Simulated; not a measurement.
Crystal: KNbO3.

```
Nb K O
1.0
     4.02918    0.00000    0.00000
     0.00000    4.02918    0.00000
     0.00000    0.00000    4.02918
Nb K O
1 1 3
Direct
  0.50000 0.50000 0.50000
  0.00000 0.00000 0.00000
  0.50000 0.50000 0.00000
  0.50000 0.00000 0.50000
  0.00000 0.50000 0.50000
```

Measurements of this composition are mostly on another form, of space group No. 38.

| Property | Result |
| --- | --- |
| Program | unnamed code |
| Task | single point |
| Functional | PBE |
| Potentials or basis | all-electron LAPW, scalar-relativistic |
| Cutoff | 385 eV (chosen from the basis error) |
| Basis error allowed | 0.001 eV/atom |
| k mesh | 7 × 7 × 7 |
| Occupations | fermi-dirac, width 0.05 eV |
| Spin | no spin polarisation |

On this cell: pressure -0.3 GPa; largest force zero by symmetry; band gap on the k mesh 1.58 eV, indirect (least direct gap 2.18 eV).

The same run follows on a disturbed copy (atoms moved at random, drawn with an rms of 0.05 Å):

```
Nb K O
1.0
     4.02918    0.00000    0.00000
     0.00000    4.02918    0.00000
     0.00000    0.00000    4.02918
Nb K O
1 1 3
Direct
  0.49842 0.49171 0.51247
  0.00548 0.00732 0.99458
  0.50461 0.49923 0.00112
  0.48537 0.00003 0.50695
  0.99989 0.50186 0.50330
```

Question: What changes?

Answer: The energy moves by +2.5 meV/atom; pressure -0.1 GPa; largest force 0.372 eV/Å; band gap on the k mesh 1.62 eV, indirect (least direct gap 2.24 eV).

Forces in eV/Å, atoms in the order of the input:
```
Nb   0.033 -0.068  0.103
K   -0.113 -0.174  0.206
O   -0.033  0.031 -0.093
O    0.266  0.221 -0.137
O   -0.153 -0.010 -0.079
```

Stress tensor (GPa, compression positive):
```
-0.28 -0.04 -0.11
-0.04 -0.11 -0.08
-0.11 -0.08  0.19
```

Caveats: an odd mesh through Γ misses points on the zone boundary, where band edges often lie.

Cost: of two timed runs behind this (PBE single point; inputs of 5 atoms), the shorter took 9.9 s of wall time and the longer 2.3 min, on 4 threads of Intel Xeon at 2.7 GHz. Launch command: `dft run input.yaml --threads 4 --pin off --max-ram 12288MiB --backend cpu --events-out ev --progress --plain --runs-dir out`. The hosts were shared, and the program was a development build.
